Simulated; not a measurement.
**CdAu under changes of volume**

One of the cells (18.275 Å³/atom); the others are scaled copies at fixed shape and fractional positions:

```xyz
4
Lattice="4.7645 0.0000 0.0000 0.0000 3.1540 0.0000 0.0000 0.0000 4.8644" Properties=species:S:1:pos:R:3 pbc="T T T"
Au    3.5734    1.5770    0.9145
Au    1.1911    1.5770    3.9499
Cd    3.5734    0.0000    3.3467
Cd    1.1911    0.0000    1.5177
```

| Item | Value |
| --- | --- |
| Program | unnamed code |
| Functional | PBE |
| Potentials or basis | built-in PAW |
| Cutoff | 420 eV (not typed: the program's choice for these potentials) |
| k mesh | 6 × 8 × 6 |
| Occupations | fermi-dirac, width 0.05 eV |
| Spin | no spin polarisation |

```csv
volume (Å³/atom),energy over the lowest point (meV/atom),pressure (GPa),largest force (eV/Å)
17.178,?,?,?
17.544,65.65,12.5,0.209
17.909,40.73,9.4,0.210
18.275,22.42,6.7,0.211
18.640,9.97,4.2,0.212
19.006,2.69,2.1,0.212
19.371,0.00,0.2,0.212
```

Task: What does the run at 17.178 Å³/atom give?

Result: Energy over the lowest point 98.08 meV/atom; pressure 16.0 GPa; largest force 0.208 eV/Å.

Worked out: A Birch-Murnaghan fit of order 3 (a polynomial in V^(-2/3)) to the other rows has its minimum at 19.43 Å³/atom, just outside them, with B0 = V·E''(V) = 92 GPa and B' = 5.6 at fixed shape and positions, which overstates the stiffness. It gives 98.14 meV/atom at 17.178 Å³/atom, against the run's 98.08, and -dE/dV = 16.0 GPa, against 16.0.

Energies are extrapolated to zero smearing.

Time and hardware: 7 timed runs behind this (PBE single point; inputs of 4 atoms) took 4.2 to 6.4 s of wall time each (median 4.8 s), on 2 threads of Intel Xeon at 2.6 GHz (Ice Lake). Launch command: `dft run input.yaml --threads 2 --pin off --max-ram 5120MiB --backend cpu --events-out ev --progress --plain --runs-dir out`. The hosts were shared, so the times are rough. The program was a development build.
